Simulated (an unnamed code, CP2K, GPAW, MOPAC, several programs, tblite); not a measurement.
BaAg2GeSe4 (I222) from semi-empirical methods to plane-wave DFT

BaAg2GeSe4 (started from an entry of an open crystallographic database), relaxed with r2SCAN in the unnamed code, was computed with several methods. It is orthorhombic, I222 (No. 23); conventional cell a = 7.043 Å, b = 7.398 Å, c = 8.330 Å, 27.13 Å³ an atom. Ba has 8 Se at 3.42–3.44 Å; Ag has 4 Se at 2.58–2.97 Å; Ge has 4 Se at 2.37 Å; Se has 1 Ge at 2.37 Å and 2 Ag at 2.58–2.97 Å and 2 Ba at 3.42–3.44 Å. No spin polarisation and no zero-point or thermal motion.

```yaml
crystal:
  lattice:
    - [-3.52164, 3.69924, 4.16506]
    - [3.52164, -3.69924, 4.16506]
    - [3.52164, 3.69924, -4.16506]
  atoms:
    - { symbol: Ba, position: [0.00000, 0.00000, 0.00000] }
    - { symbol: Ag, position: [0.68251, 0.18251, 0.50000] }
    - { symbol: Ag, position: [0.31749, 0.81749, 0.50000] }
    - { symbol: Ge, position: [0.50000, 0.50000, 0.00000] }
    - { symbol: Se, position: [0.85030, 0.85494, 0.38098] }
    - { symbol: Se, position: [0.47396, 0.46932, 0.61902] }
    - { symbol: Se, position: [0.14970, 0.53068, 0.00465] }
    - { symbol: Se, position: [0.52604, 0.14506, 0.99535] }
```

Gaps and times are for a single point on this cell; volume and bulk modulus come from each method's own relaxation or energy curve at fixed shape, which is too stiff where a cell has free coordinates or axes. Times are rough, from shared hosts (Arm Neoverse V1), and each method has its own mesh and cell size. A double dagger marks a value from a curve with shape and coordinates held. PM7 (MOPAC) and PM6 (MOPAC): levels, charges or heat of formation failed a check of plausibility, so no values are given. PM6 (MOPAC), PM7 (MOPAC), GFN2-xTB (tblite) treat a cluster of cells at its zone centre, which samples few k points: where these miss a band edge, the gap comes out too large for that reason alone. Gaps from k meshes are read at a limited set of points (mesh, symmetry points, PBE's band edges), so each method's own least gap may be somewhat smaller. xTB and the PM methods were fitted mostly to molecules, and can miss a solid's gap by electronvolts. Minimal bases can be far off for gaps. GLLB-SC's gap includes the derivative discontinuity. d marks a direct gap, i an indirect one (no mark: not told apart), a dash a value that wasn't computed or didn't pass its checks.

```tsv
method	kind	gap (eV)	own volume (Å³/atom)	bulk modulus (GPa)	atoms computed	processor time
light PBE (260 eV and a coarse mesh)	light plane-wave	0.22 i	–	–	8	8.4 s
GFN2-xTB (tblite)	tight binding	0.38	–	–	64	–
PM7 (MOPAC)	semi-empirical	–	–	–	64	–
PBE/SZV (CP2K)	small basis	0.09 i	–	–	8	–
PBE/DZVP (CP2K)	small basis	0.18 i	28.27‡	47‡	8	–
PBE	semilocal	0.20 i	27.92	48‡	8	95 s
GLLB-SC (GPAW)	model potential	0.81	–	–	8	–
r2SCAN	semilocal	0.51 d	27.13	54‡	8	3.4 min
PM6 (MOPAC)	semi-empirical	–	–	–	64	–
```

Against r2SCAN (0.51 eV) and with closed or daggered gaps left aside, the nearest gap at the points sampled is that of GFN2-xTB (tblite) (-0.13 eV) and the farthest that of PBE/SZV (CP2K) (-0.42 eV). r2SCAN is only a yardstick of convenience: semilocal gaps usually lie below measured ones, which GLLB-SC and hybrids aim to mend.

Volumes against r2SCAN's: PBE +2.9 %.

Runs without a result: GFN1-xTB (tblite) (single point).

Spin-orbit coupling is left out.
